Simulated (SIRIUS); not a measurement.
Runs of SIRIUS 7.12.0 on Zr. It takes space group Im-3m (No. 229, cubic). The conventional cell has a = 3.620 Å, b = 3.620 Å, c = 3.620 Å, α = 90.00°, β = 90.00°, γ = 90.00°. Zr (site symmetry m-3m) is surrounded by 8 Zr at 3.14 Å. This isn't the form of Zr at room conditions, which is hcp.

| level | V0 of scaled cells (Å³/atom) | B0 (GPa) |
| --- | --- | --- |
| BLYP | 23.54 | (b) |
| RPBE | (a) | 81 |
| PBE | 22.74 | 85 |
| PW91 | 22.63 | (c) |

Alike in all rows: task equation of state; potentials or basis all-electron FP-LAPW, apw+lo standard; no spin polarisation; cell as given; k mesh 10 × 10 × 10; cutoff (eV) 163; smearing fermi-dirac 0.05 eV.

**Question.** Estimate the missing entries.

**Answer.** (a) 23.37; (b) 84; (c) 87.

Cost: 4 timed runs behind this needed 2.6 to 2.8 min of wall time each, on one thread of Arm Neoverse V1. The hosts were shared with other jobs, which can slow a run.
